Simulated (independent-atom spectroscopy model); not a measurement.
## Neutron scattering length density of KCu₄As₂

Material: KCu₄As₂, density 5.9 g/cm³ (from a DFT-relaxed cell). Computed from tabulated neutron scattering lengths and cross sections; absorption goes as the wavelength, and magnetic scattering is left out.

Wavelength 1.54 Å.

- Scattering length density: 3.83 × 10⁻⁶ Å⁻²
- Critical q: 0.0139 Å⁻¹
- Absorption coefficient: 0.180 cm⁻¹
- Incoherent coefficient: 0.0208 cm⁻¹
- N × coherent cross section (no crystal structure): 0.341 cm⁻¹
- 1/e length, absorption and incoherent: 49.8 mm
- X-ray scattering length density at Cu Kα (rₑNΣf₁, Henke): 43.3 × 10⁻⁶ Å⁻²
